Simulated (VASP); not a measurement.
# MgTe: G0W0 on PBE, by tags set

MgTe, F-43m (no. 216), 2 atoms in the cell. PBE, GW; PAW potentials Te_GW, Mg_GW (PBE set).

| Tags set | Quasiparticle gap on the mesh (eV) | Gap of the starting point on the mesh (eV) | Quasiparticle gap at the zone centre (eV) | Starting gap at the zone centre (eV) | Correction of the gap between the band edges on the mesh (eV) | Time (s) |
|---|---|---|---|---|---|---|
| defaults | 3.50 | 2.35 | 3.52 | 2.35 | 1.15 | 16 |
| ISYM=0 | 3.50 | 2.35 | 3.52 | 2.35 | 1.15 | 26 |
| ISYM=-1 | 3.50 | 2.35 | 3.52 | 2.35 | 1.15 | 18 |

Limits: spin-orbit coupling is left out, which can change the gap by several tenths of an eV or more with Te; the mesh is coarse: neither the gap nor the screening is converged.

## Input of the first row

INCAR.step1:
```
  PREC = Accurate
  ENCUT = 300
  ISMEAR = 0
  SIGMA = 0.05
  LASPH = True
  LREAL = False
  GGA = PE
  ALGO = Normal
  EDIFF = 1E-8
  NELM = 150
  LWAVE = True
  LCHARG = False
```

INCAR.step2, as INCAR.step1 but for:
```
- ALGO = Normal
- NELM = 150
+ ALGO = Exact
+ NELM = 1
+ ISTART = 1
+ NBANDS = 228
+ LOPTICS = True
```

INCAR.step3:
```
  PREC = Accurate
  ENCUT = 300
  ISMEAR = 0
  SIGMA = 0.05
  LASPH = True
  LREAL = False
  GGA = PE
  ALGO = EVGW0
  NBANDS = 228
  NBANDSGW = 8
  ENCUTGW = 130
  NOMEGA = 48
  PRECFOCK = Fast
  ISTART = 1
  LWAVE = False
  LCHARG = False
  NELMGW = 1
```

KPOINTS:
```
k-points
0
Gamma
  2 2 2
```

POSCAR:
```
MgTe
1.0
    0.0000000000      3.2319988239      3.2319988239
    3.2319988239      0.0000000000      3.2319988239
    3.2319988239      3.2319988239      0.0000000000
Te Mg
1 1
Direct
    0.2500000000      0.2500000000      0.2500000000
    0.0000000000      0.0000000000      0.0000000000
```

Commands (each step's output is kept before the next begins):
```
cat potpaw_PBE.64/Te_GW/POTCAR potpaw_PBE.64/Mg_GW/POTCAR > POTCAR
cp INCAR.step1 INCAR
mpirun -np 4 vasp_std > vasp.out
cp INCAR.step2 INCAR
mpirun -np 4 vasp_std > vasp.out
cp INCAR.step3 INCAR
mpirun -np 4 vasp_std > vasp.out
```

Changes of the last row against the first:
```
(all steps)
+ ISYM = -1
```

VASP 6.6.1 took 16 s on 4 cores (Intel Xeon Platinum 8259CL @ 2.50GHz (Skylake/Cascade Lake)), a shared host.
